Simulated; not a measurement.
**Structures of ZnPd: which is lowest?**

Plane-wave DFT with scalar-relativistic PAW potentials, cutoff 420 eV, Γ-centred meshes chosen by cell and gap, Gaussian smearing with energies taken to zero width. Every cell was relaxed (cell and atoms) in a run of its own, within the symmetry of its start. Functional: PBE.

Relaxed structures (starts from databases or built by putting these elements on another compound's sites):
A. P4/mmm, 2 atoms in the computed cell, a = 2.901 Å, c = 3.430 Å; sites (symmetry × multiplicity) Zn 4/mmm × 1, Pd 4/mmm × 1; start: database
B. Pm-3m, 2 atoms in the computed cell, a = 3.069 Å; sites (symmetry × multiplicity) Zn m-3m × 1, Pd m-3m × 1; start: built
C. P-6m2, 2 atoms in the computed cell, a = 2.910 Å, c = 4.067 Å; sites (symmetry × multiplicity) Zn -6m2 × 1, Pd -6m2 × 1; start: built

Question: Rank them by energy. Could pressure change the order?

Answer:
```csv
structure,group,E − E(lowest) (meV/atom),V (Å³/atom),gap on mesh (eV)
A,P4/mmm,0.0,14.43,0.00
B,Pm-3m,12.4,14.45,0.00
C,P-6m2,136,14.92,0.00
```

A is lowest, 12 meV/atom under B. The two lowest differ in volume by under 3 %, too little for a first-order estimate of what pressure does to that pair (other pairs aren't weighed here); with rigid cells even 3 % in favour of the higher one would need about 5 GPa. Other structures may lie lower than all of these, and vibrations aren't counted.

Cost: 3 timed runs behind this (PBE cell relaxation; inputs of 2 atoms) took 8.6 s to 3.3 min of wall time each, on one thread of Arm Neoverse V1 (where recorded). Launch command of the longest: `dft run input.yaml --threads 1 --pin off --max-ram 2560MiB --backend cpu --events-out ev --progress --plain --runs-dir out`. Some hosts were shared with other jobs. The program was a development build.
